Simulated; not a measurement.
# MoS2: a single-point run

The task is a single-point run on MoS2. The structure is shown as the input types it.

Method: DFT, PBE, PAW with the program's default frozen-core files, scalar-relativistic (as first typed).

## 1. Starting point

Symmetry: R3m, No. 160, trigonal system. The conventional cell has a = 3.163 Å, b = 3.163 Å, c = 18.370 Å, α = 90.00°, β = 90.00°, γ = 120.00°. Mo (site symmetry 3m) is surrounded by 6 S at 2.36 Å. S (site symmetry 3m) is surrounded by 3 Mo at 2.36 Å.

Coordinates:

```cif
data_structure
_symmetry_space_group_name_H-M 'R3m:H'
_symmetry_Int_Tables_number 160
_cell_length_a 3.1630
_cell_length_b 3.1630
_cell_length_c 18.3700
_cell_angle_alpha 90.000
_cell_angle_beta 90.000
_cell_angle_gamma 120.000
_cell_volume 159.16
loop_
_atom_site_label
_atom_site_type_symbol
_atom_site_symmetry_multiplicity
_atom_site_Wyckoff_symbol
_atom_site_fract_x
_atom_site_fract_y
_atom_site_fract_z
_atom_site_occupancy
Mo1 Mo 3 a 0.00000 0.00000 0.00000 1
S1 S 3 a 0.66667 0.33333 0.08173 1
S2 S 3 a 0.33333 0.66667 0.25157 1
```

## 2. Running it

File input.yaml:

```yaml
crystal:
  lattice:
    - [1.5815003568, 0.9130796567, 6.12333]
    - [-1.5815003568, 0.9130796567, 6.12333]
    - [0.0, -1.8261593134, 6.12333]
  atoms:
    - { symbol: Mo, position: [0.0, 0.0, 0.0] }
    - { symbol: S, position: [0.7484, 0.7484, 0.7484] }
    - { symbol: S, position: [0.5849, 0.5849, 0.5849] }
kpoints:
  mp_grid: { grid: [13, 13, 13] }
  band_path:
    path:
      - [0.0, 0.0, 0.0]
      - [0.5, 0.5, 0.5]
      - [0.8185098338, 0.1814901662, 0.5]
      - [0.5, -0.1814901662, 0.1814901662]
      - [0.5, 0.0, 0.0]
      - [0.0, 0.0, 0.0]
      - [0.3407450831, -0.3407450831, 0.0]
      - [0.6592549169, 0.0, 0.3407450831]
      - [0.5, 0.0, 0.5]
    npoints: 14
scf:
  occupations: { method: fermi_dirac, width: 0.05 }
  max_iter: 2
hamiltonian:
  xc: pbe
  pseudopotentials: { kind: paw }
output:
  forces: true
  stress: true
  eigenvalues: true
  efg: { contact_densities: true }
  populations: true
```

On the command line:

```bash
> dft run input.yaml --threads 1 --pin off --max-ram 4096MiB --backend cpu --events-out ev --progress --plain --runs-dir out
```

Q: Will this input give a usable result? If not, why, and what should change?

No self-consistency after 2 cycles. The density residual dr2 fell from 0.00403 to 0.00117 eV (threshold 1.0e-7) and was still falling. Nothing that it prints is a result.

Look at the input: scf.max_iter is 2. The limit on iterations ended the loop before it was done.

Fix: delete scf.max_iter (the default then holds).

Of two timed runs behind this (inputs of 3 atoms; 1 unconverged or failed), the shorter lasted 17 s of wall time and the longer 51 s, on one thread of Arm Neoverse V1 or Intel Xeon 6975P-C (Granite Rapids). The hosts were shared, and the program was a development build.
